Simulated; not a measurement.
# Pressure coefficients of MgO

```
Mg O
1.0
     0.00000    2.13515    2.13515
     2.13515    0.00000    2.13515
     2.13515    2.13515    0.00000
Mg O
1 1
Direct
  0.00000 0.00000 0.00000
  0.50000 0.50000 0.50000
```

The conventional cell has a = 4.270 Å, b = 4.270 Å, c = 4.270 Å, α = 90.00°, β = 90.00°, γ = 90.00°. Around Mg (atom 1) lie 6 O at 2.14 Å. Around O (atom 2) lie 6 Mg at 2.14 Å.

The structure is an experimental refinement, used without relaxation. It was measured hot, at 1305 K.

Computed with DFT, PBE, all-electron LAPW, scalar-relativistic.

Numerical set-up: a Γ-centred 11×11×11 k mesh, Fermi–Dirac smearing of 0.01 eV, basis error target 1 meV/atom, no spin polarisation.

The cell is scaled evenly with fractional coordinates held. Semilocal gaps are too small, but their slopes carry over better.

```json
{"V/V(cell)": "0.9800", "P (GPa)": "1.37", "gap on the k mesh (eV)": "4.537"}
{"V/V(cell)": "1.0000", "P (GPa)": "-1.63", "gap on the k mesh (eV)": "4.348"}
{"V/V(cell)": "1.0200", "P (GPa)": "-4.33", "gap on the k mesh (eV)": "4.168"}
{"V/V(cell)": "1.0600", "P (GPa)": "-8.98", "gap on the k mesh (eV)": "3.831"}
```

(1) From the rows at 0.9800 and 1.0200, what is the bulk modulus at the cell's volume?

(2) What are the gap's volume deformation potential and pressure coefficient?

(3) Predict the row at V/V(cell) = 0.9405. How far is a linear estimate of P off?

Results:

(1) B = −ΔP/Δln V = −[(-4.33) − (1.37)]/0.04001 = 142.5 GPa.

(2) dEg/dln V = (4.168 − 4.537)/0.04001 = -9.22 eV, and dEg/dP = −(dEg/dln V)/B = 65 meV/GPa: pressure widens the gap.

(3) P = 8.27 GPa, gap 4.936 eV. The linear estimate P(cell) − B ln(V/V(cell)) = 7.11 GPa misses by 1.16 GPa, since the modulus grows under compression.

Cost: 5 timed runs behind this (inputs of 2 atoms) took 4.9 to 8.7 s of wall time each (median 5.3 s), on one thread (processor not recorded). The program was a development build.
